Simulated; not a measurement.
## Debugging a calculation of TiCo2

Intended: TiCo2, PBE, plane waves and PAW. The input:

```yaml
crystal:
  lattice:
    - [0.0, 3.352, 3.352]
    - [3.352, 0.0, 3.352]
    - [3.352, 3.352, 0.0]
  atoms:
    - { symbol: Ti, position: [0.5, 0.5, 0.5], spin: -0.35 }
    - { symbol: Ti, position: [0.75, 0.75, 0.75], spin: -0.35 }
    - { symbol: Co, position: [0.125, 0.125, 0.125], spin: 0.88 }
    - { symbol: Co, position: [0.625, 0.125, 0.125], spin: 0.88 }
    - { symbol: Co, position: [0.125, 0.125, 0.625], spin: 0.88 }
    - { symbol: Co, position: [0.125, 0.625, 0.125], spin: 0.88 }
basis:
  ecutwfc: 420
kpoints:
  mp_grid: { grid: [10, 10, 10] }
hamiltonian:
  xc: pbe
scf:
  occupations: { method: gaussian, width: 0.1 }
  max_iter: 2
  convergence: { accept_max_iter: true }
  initial_density: { chi_scale: 0, normalization: atom }
output:
  forces: true
  stress: true
  eigenvalues: true
  populations: true
magnetization:
  spin_polarized: true
```

Command:

```bash
dft run input.yaml --threads 1 --pin off --max-ram 2560MiB --backend cpu --events-out ev --progress --plain --runs-dir out
```

From the log (HF is the Harris–Foulkes energy, dr2 the density residual in eV):

```text
Warning: output.stress: scf.convergence.accept_max_iter lets an SCF close with its threshold on dr2 unmet. What such a close leaves in the stress no threshold then bounds, and a free energy that looks settled does not show it. To mend it, remove scf.convergence.accept_max_iter
Pseudopotential: Ti, paw, valence charge 12, recommended cutoff 420 eV (normal)
Pseudopotential: Co, paw, valence charge 17, recommended cutoff 420 eV (normal)
Crystal: 6 atoms, lattice volume = 75.326 Å³
Basis set: ecut = 420 eV, 1459 PW (Γ), exchange–correlation on 64×64×64 points (8 copies of the dense FFT grid, shifted against one another)
Bands: 58, of which v1, the nominal top of the filled ones, is band 46 counted from 1 (45 counted from 0)
Symmetry: 48 space group operations
Space group: Fd-3m (ITA 227), of the structure as read, at distance tolerance 4.2e-5 Å
k-points: 47 of 1000
Initial density: superposition of atomic densities
Starting moments: Σ|m| = 4.22 μB on 6 of 6 sites
SCF iter   1: HF=-25505.944473 eV  Δρ=8.39e-2 (↑3.31e-2 ↓8.39e-2) dr2=6.59e0  dr2_m=6.78e-1  M=3.704 μB ∫|m|=4.654 μB
spin=Collinear: Kerker preconditioning applied to the charge; magnetization (m = ρ↑ − ρ↓) channel mixes plain (no charge-response kernel on spin).
SCF iter   2: F=-25450.756879 eV  HF=-25510.526768 eV  Δρ=1.70e-1 (↑9.24e-2 ↓1.70e-1) dr2=6.40e1  dr2_m=1.19e0  M=1.496 μB ∫|m|=2.369 μB
stopped at the declared iteration budget: scf.max_iter = 2 spent with dr2 = 6.4e1 eV against the standard gate 1.0e-7 eV (scf.convergence.accept_max_iter; the run is reported unconverged — every observable carries the unconverged density's error)
SCF 1 stopped at its iteration budget after 2 iterations (unconverged): F = -25450.756879 eV  dr2 = 6.40e1
SCF stopped at the declared iteration budget after 2 iterations (unconverged)
Magnetization: 1.4955 μB (46.7478 up, 45.2522 down)
Absolute magnetization: 2.3699 μB (∫|ρ↑−ρ↓|, with the PAW one-centre terms)
Per-site moments (μB) at R_I (Å): [(-0.1119, 1.1464), (-0.1119, 1.1464), (0.4819, 0.9777), (0.4819, 0.9777), (0.4819, 0.9777), (0.4819, 0.9777)]
Free energy (F): -25450.756879 eV
E sigma→0 (E₀):  -25450.749203 eV
Entropy (-TS):   -0.015352 eV (-2.559 meV/atom)
Fermi energy:    16.584599 eV
--- Forces (eV/Å), atoms counted from 1 ---
  atom   1  Ti     0.00000000    -0.00000000     0.00000000
  atom   2  Ti     0.00000000    -0.00000000    -0.00000000
  atom   3  Co    -0.00000000    -0.00000000    -0.00000000
  atom   4  Co    -0.00000000     0.00000000     0.00000000
  atom   5  Co    -0.00000000     0.00000000     0.00000000
  atom   6  Co    -0.00000000     0.00000000    -0.00000000
--- Stress (GPa, compression-positive) ---
       64.206893       0.000000       0.000000
        0.000000      64.206893      -0.000000
        0.000000       0.000000      64.206893
  P = ⅓ Tr σ = 64.2069 GPa (642.069 kbar)
```

Task: Why did this happen?

Result: The fault is an unconverged density accepted at the iteration limit. The numbers come from a density that isn't self-consistent. The cure is a higher limit and no acceptance.

Mended input, as a difference (which also takes the starting density and starting moments of the reference run):

```diff
 crystal:
   atoms:
-    - { symbol: Ti, position: [0.5, 0.5, 0.5], spin: -0.35 }
-    - { symbol: Ti, position: [0.75, 0.75, 0.75], spin: -0.35 }
-    - { symbol: Co, position: [0.125, 0.125, 0.125], spin: 0.88 }
-    - { symbol: Co, position: [0.625, 0.125, 0.125], spin: 0.88 }
-    - { symbol: Co, position: [0.125, 0.125, 0.625], spin: 0.88 }
-    - { symbol: Co, position: [0.125, 0.625, 0.125], spin: 0.88 }
+    - { symbol: Ti, position: [0.5, 0.5, 0.5], spin: -0.36 }
+    - { symbol: Ti, position: [0.75, 0.75, 0.75], spin: -0.36 }
+    - { symbol: Co, position: [0.125, 0.125, 0.125], spin: 0.9 }
+    - { symbol: Co, position: [0.625, 0.125, 0.125], spin: 0.9 }
+    - { symbol: Co, position: [0.125, 0.125, 0.625], spin: 0.9 }
+    - { symbol: Co, position: [0.125, 0.625, 0.125], spin: 0.9 }
 scf:
-  max_iter: 2
-  convergence: { accept_max_iter: true }
-  initial_density: { chi_scale: 0, normalization: atom }
```

The mended run converges, with a pressure of -3.54 GPa, no gap, site moments (μB) Ti -0.32 (×2), Co +0.80 (×4).

The mended run took 53 s on 1 thread of Arm Neoverse V1 (shared host), peak memory 0.6 GiB.